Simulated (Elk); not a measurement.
## Eigenvalues along a path: LuH2, speed of light × 2

```yaml
crystal:
  lattice:
    - [0.00000, 2.51650, 2.51650]
    - [2.51650, 0.00000, 2.51650]
    - [2.51650, 2.51650, 0.00000]
  atoms:
    - { symbol: Lu, position: [0.00000, 0.00000, 0.00000] }
    - { symbol: H, position: [0.25000, 0.25000, 0.25000] }
    - { symbol: H, position: [0.75000, 0.75000, 0.75000] }
```

The cell is entry 9009021 of the Crystallography Open Database, unrelaxed.

Level of theory: DFT with PBEsol, with spin–orbit coupling, in Elk 11.2.3 (with local patches); a Γ-centred 11×11×11 k mesh, Fermi–Dirac smearing of 0.054 eV, R·Kmax = 7.5, lmax = 8, sphere radii Lu 2.60, H 1.30 bohr, no spin polarisation. all-electron APW+lo with Dirac cores.

This run: speed of light scaled by 2.

The speed of light is scaled for the sake of the experiment; factors under 1 make relativity stronger than in nature.

Elk adds spin–orbit coupling in a second variation, which leaves splittings of heavy p states low (gaps of thallium halides came out 0.2 eV above those of Dirac's equation). Elk's basis wasn't converged run by run.

Path points, in fractions of the reciprocal vectors: Γ (0.000, 0.000, 0.000), X (0.500, 0.000, 0.500), U (0.625, 0.250, 0.625), K (0.375, 0.375, 0.750), L (0.500, 0.500, 0.500), W (0.500, 0.250, 0.750). The distance column jumps between branches of the path. Levels in eV from the Fermi level; bands 5 to 36, counted from the lowest band of the run. The gap is zero.

```
# k(1/Å) point b5 b6 b7 b8 b9 b10 b11 b12 b13 b14 b15 b16 b17 b18 b19 b20 b21 b22 b23 b24 b25 b26 b27 b28 b29 b30 b31 b32 b33 b34 b35 b36
0.000 Γ -24.20 -24.20 -24.20 -24.20 -8.43 -8.43 -8.40 -8.40 -8.34 -8.34 -8.34 -8.34 -7.99 -7.99 -7.95 -7.95 -7.92 -7.92 -7.92 -7.92 -0.53 -0.53 1.25 1.25 1.25 1.25 1.30 1.30 4.01 4.01 4.01 4.01
0.178 - -24.22 -24.22 -24.21 -24.21 -8.39 -8.39 -8.35 -8.35 -8.34 -8.34 -8.26 -8.26 -7.99 -7.99 -7.95 -7.95 -7.92 -7.92 -7.92 -7.92 -1.29 -1.29 1.35 1.35 1.38 1.38 2.20 2.20 3.70 3.70 4.08 4.08
0.357 - -24.29 -24.29 -24.24 -24.24 -8.39 -8.39 -8.35 -8.35 -8.34 -8.34 -7.99 -7.99 -7.97 -7.97 -7.93 -7.93 -7.93 -7.93 -7.77 -7.77 -2.39 -2.39 1.65 1.65 1.69 1.69 2.84 2.84 3.81 3.81 4.28 4.28
0.535 - -24.38 -24.38 -24.28 -24.28 -8.38 -8.38 -8.35 -8.35 -8.34 -8.34 -7.98 -7.98 -7.96 -7.96 -7.93 -7.93 -7.93 -7.93 -7.08 -7.08 -3.37 -3.37 1.66 1.66 2.16 2.16 2.21 2.21 4.58 4.58 5.61 5.61
0.713 - -24.48 -24.48 -24.32 -24.32 -8.37 -8.37 -8.35 -8.35 -8.34 -8.34 -7.97 -7.97 -7.95 -7.95 -7.93 -7.93 -7.93 -7.93 -6.18 -6.18 -4.16 -4.16 0.45 0.45 2.87 2.87 2.93 2.93 4.94 4.94 7.44 7.44
0.892 - -24.56 -24.56 -24.36 -24.36 -8.36 -8.36 -8.35 -8.35 -8.34 -8.34 -7.96 -7.96 -7.95 -7.95 -7.94 -7.94 -7.93 -7.93 -5.19 -5.19 -4.74 -4.74 -0.65 -0.65 3.78 3.78 3.85 3.85 5.31 5.31 9.15 9.15
1.070 - -24.61 -24.61 -24.39 -24.39 -8.35 -8.35 -8.35 -8.35 -8.34 -8.34 -7.96 -7.96 -7.95 -7.95 -7.94 -7.94 -7.93 -7.93 -5.10 -5.10 -4.23 -4.23 -1.59 -1.59 4.86 4.86 4.94 4.94 5.59 5.59 7.93 7.93
1.248 X -24.63 -24.63 -24.39 -24.39 -8.35 -8.35 -8.35 -8.35 -8.34 -8.34 -7.96 -7.96 -7.94 -7.94 -7.94 -7.94 -7.93 -7.93 -5.22 -5.22 -3.70 -3.70 -2.09 -2.09 5.68 5.68 5.74 5.74 5.82 5.82 6.87 6.87
1.396 - -24.63 -24.63 -24.40 -24.40 -8.35 -8.35 -8.35 -8.35 -8.34 -8.34 -7.96 -7.96 -7.94 -7.94 -7.94 -7.94 -7.93 -7.93 -5.17 -5.17 -3.76 -3.76 -1.99 -1.99 5.11 5.11 5.67 5.67 5.93 5.93 6.41 6.41
1.543 - -24.62 -24.62 -24.42 -24.42 -8.35 -8.35 -8.35 -8.35 -8.34 -8.34 -7.95 -7.95 -7.94 -7.94 -7.94 -7.94 -7.93 -7.93 -5.07 -5.07 -3.90 -3.90 -1.69 -1.69 4.30 4.30 5.39 5.39 5.57 5.57 6.37 6.37
1.690 U -24.61 -24.61 -24.42 -24.42 -8.35 -8.35 -8.35 -8.35 -8.34 -8.34 -7.95 -7.95 -7.94 -7.94 -7.94 -7.94 -7.93 -7.93 -4.98 -4.98 -4.07 -4.07 -1.25 -1.25 3.60 3.60 4.95 4.95 5.01 5.01 7.03 7.03
2.454 K -24.61 -24.61 -24.42 -24.42 -8.35 -8.35 -8.35 -8.35 -8.34 -8.34 -7.95 -7.95 -7.94 -7.94 -7.94 -7.94 -7.93 -7.93 -4.98 -4.98 -4.07 -4.07 -1.25 -1.25 3.60 3.60 4.95 4.95 5.01 5.01 7.03 7.03
2.620 - -24.60 -24.60 -24.41 -24.41 -8.35 -8.35 -8.35 -8.35 -8.34 -8.34 -7.96 -7.96 -7.94 -7.94 -7.94 -7.94 -7.93 -7.93 -5.04 -5.04 -4.22 -4.22 -0.70 -0.70 3.01 3.01 4.35 4.35 5.02 5.02 7.88 7.88
2.785 - -24.57 -24.57 -24.37 -24.37 -8.36 -8.36 -8.35 -8.35 -8.34 -8.34 -7.96 -7.96 -7.95 -7.95 -7.94 -7.94 -7.93 -7.93 -5.36 -5.36 -4.23 -4.23 -0.14 -0.14 2.66 2.66 3.68 3.68 5.76 5.76 7.49 7.49
2.951 - -24.53 -24.53 -24.33 -24.33 -8.36 -8.36 -8.35 -8.35 -8.34 -8.34 -7.97 -7.97 -7.95 -7.95 -7.94 -7.94 -7.93 -7.93 -5.93 -5.93 -4.06 -4.06 0.45 0.45 2.56 2.56 3.03 3.03 5.86 5.86 7.67 7.67
3.116 - -24.46 -24.46 -24.28 -24.28 -8.37 -8.37 -8.35 -8.35 -8.34 -8.34 -7.98 -7.98 -7.95 -7.95 -7.93 -7.93 -7.93 -7.93 -6.62 -6.62 -3.66 -3.66 1.04 1.04 2.43 2.43 2.69 2.69 4.93 4.93 6.66 6.66
3.282 - -24.37 -24.37 -24.25 -24.25 -8.38 -8.38 -8.35 -8.35 -8.34 -8.34 -7.98 -7.98 -7.96 -7.96 -7.93 -7.93 -7.93 -7.93 -7.31 -7.31 -3.03 -3.03 1.45 1.45 1.94 1.94 3.01 3.01 4.24 4.24 5.12 5.12
3.447 - -24.29 -24.29 -24.22 -24.22 -8.39 -8.39 -8.35 -8.35 -8.34 -8.34 -7.99 -7.99 -7.99 -7.99 -7.93 -7.93 -7.93 -7.93 -7.85 -7.85 -2.19 -2.19 1.49 1.49 1.57 1.57 3.43 3.43 3.55 3.55 3.99 3.99
3.613 - -24.22 -24.22 -24.20 -24.20 -8.39 -8.39 -8.36 -8.36 -8.34 -8.34 -8.28 -8.28 -7.99 -7.99 -7.95 -7.95 -7.92 -7.92 -7.92 -7.92 -1.20 -1.20 1.32 1.32 1.36 1.36 2.10 2.10 3.84 3.84 3.99 3.99
3.778 Γ -24.20 -24.20 -24.20 -24.20 -8.43 -8.43 -8.40 -8.40 -8.34 -8.34 -8.34 -8.34 -7.99 -7.99 -7.95 -7.95 -7.92 -7.92 -7.92 -7.92 -0.53 -0.53 1.25 1.25 1.25 1.25 1.30 1.30 4.01 4.01 4.01 4.01
3.959 - -24.23 -24.23 -24.20 -24.20 -8.39 -8.39 -8.35 -8.35 -8.34 -8.34 -8.26 -8.26 -7.99 -7.99 -7.95 -7.95 -7.92 -7.92 -7.92 -7.92 -1.29 -1.29 1.33 1.33 1.37 1.37 2.22 2.22 3.90 3.90 3.90 3.90
4.139 - -24.31 -24.31 -24.22 -24.22 -8.39 -8.39 -8.35 -8.35 -8.34 -8.34 -7.99 -7.99 -7.97 -7.97 -7.93 -7.93 -7.93 -7.93 -7.79 -7.79 -2.34 -2.34 1.53 1.53 1.58 1.58 3.70 3.70 3.75 3.75 3.78 3.78
4.319 - -24.41 -24.41 -24.24 -24.24 -8.38 -8.38 -8.35 -8.35 -8.34 -8.34 -7.98 -7.98 -7.95 -7.95 -7.93 -7.93 -7.93 -7.93 -7.19 -7.19 -3.15 -3.15 1.62 1.62 1.69 1.69 3.83 3.83 3.88 3.88 4.99 4.99
4.499 - -24.50 -24.50 -24.25 -24.25 -8.37 -8.37 -8.34 -8.34 -8.34 -8.34 -7.98 -7.98 -7.95 -7.95 -7.93 -7.93 -7.93 -7.93 -6.60 -6.60 -3.59 -3.59 1.52 1.52 1.59 1.59 4.39 4.39 4.44 4.44 5.23 5.23
4.679 - -24.56 -24.56 -24.27 -24.27 -8.37 -8.37 -8.34 -8.34 -8.34 -8.34 -7.97 -7.97 -7.94 -7.94 -7.94 -7.94 -7.92 -7.92 -6.27 -6.27 -3.66 -3.66 1.37 1.37 1.43 1.43 5.06 5.06 5.11 5.11 5.16 5.16
4.860 L -24.58 -24.58 -24.27 -24.27 -8.37 -8.37 -8.34 -8.34 -8.34 -8.34 -7.97 -7.97 -7.94 -7.94 -7.94 -7.94 -7.92 -7.92 -6.18 -6.18 -3.60 -3.60 1.31 1.31 1.37 1.37 4.99 4.99 5.47 5.47 5.52 5.52
5.007 - -24.58 -24.58 -24.29 -24.29 -8.37 -8.37 -8.34 -8.34 -8.34 -8.34 -7.97 -7.97 -7.94 -7.94 -7.94 -7.94 -7.92 -7.92 -6.08 -6.08 -3.67 -3.67 1.03 1.03 1.45 1.45 5.36 5.36 5.42 5.42 5.69 5.69
5.154 - -24.59 -24.59 -24.32 -24.32 -8.36 -8.36 -8.34 -8.34 -8.34 -8.34 -7.97 -7.97 -7.94 -7.94 -7.94 -7.94 -7.92 -7.92 -5.80 -5.80 -3.84 -3.84 0.42 0.42 1.77 1.77 5.16 5.16 5.65 5.65 6.76 6.76
5.301 - -24.59 -24.59 -24.37 -24.37 -8.36 -8.36 -8.35 -8.35 -8.34 -8.34 -7.96 -7.96 -7.94 -7.94 -7.94 -7.94 -7.93 -7.93 -5.40 -5.40 -4.06 -4.06 -0.17 -0.17 2.19 2.19 4.75 4.75 5.93 5.93 6.71 6.71
5.448 - -24.59 -24.59 -24.41 -24.41 -8.35 -8.35 -8.35 -8.35 -8.34 -8.34 -7.96 -7.96 -7.95 -7.95 -7.94 -7.94 -7.93 -7.93 -4.97 -4.97 -4.28 -4.28 -0.63 -0.63 2.46 2.46 4.64 4.64 6.21 6.21 6.67 6.67
5.595 - -24.59 -24.59 -24.45 -24.45 -8.35 -8.35 -8.35 -8.35 -8.34 -8.34 -7.95 -7.95 -7.95 -7.95 -7.94 -7.94 -7.93 -7.93 -4.63 -4.63 -4.43 -4.43 -0.91 -0.91 2.36 2.36 5.19 5.19 6.44 6.44 6.65 6.65
5.742 W -24.59 -24.59 -24.46 -24.46 -8.35 -8.35 -8.35 -8.35 -8.34 -8.34 -7.95 -7.95 -7.95 -7.95 -7.94 -7.94 -7.94 -7.94 -4.53 -4.53 -4.46 -4.46 -1.01 -1.01 2.26 2.26 5.79 5.79 6.50 6.50 6.54 6.54
5.898 - -24.60 -24.60 -24.45 -24.45 -8.35 -8.35 -8.35 -8.35 -8.34 -8.34 -7.95 -7.95 -7.95 -7.95 -7.94 -7.94 -7.94 -7.94 -4.78 -4.78 -4.20 -4.20 -1.23 -1.23 2.70 2.70 5.78 5.78 6.26 6.26 6.75 6.75
6.054 - -24.62 -24.62 -24.42 -24.42 -8.35 -8.35 -8.35 -8.35 -8.34 -8.34 -7.95 -7.95 -7.94 -7.94 -7.94 -7.94 -7.93 -7.93 -5.01 -5.01 -3.94 -3.94 -1.65 -1.65 3.73 3.73 5.78 5.78 6.01 6.01 6.88 6.88
6.210 - -24.63 -24.63 -24.40 -24.40 -8.35 -8.35 -8.35 -8.35 -8.34 -8.34 -7.96 -7.96 -7.94 -7.94 -7.94 -7.94 -7.93 -7.93 -5.17 -5.17 -3.77 -3.77 -1.98 -1.98 4.94 4.94 5.76 5.76 5.85 5.85 6.93 6.93
6.366 X -24.63 -24.63 -24.39 -24.39 -8.35 -8.35 -8.35 -8.35 -8.34 -8.34 -7.96 -7.96 -7.94 -7.94 -7.94 -7.94 -7.93 -7.93 -5.22 -5.22 -3.70 -3.70 -2.09 -2.09 5.68 5.68 5.74 5.74 5.82 5.82 6.87 6.87
```

Run time: the Elk run behind this (3 atoms in its input) needed 3.1 min on one thread of Arm Neoverse V1. Command: `OMP_NUM_THREADS=1 elk`. The host was shared with other jobs, which can slow a run.
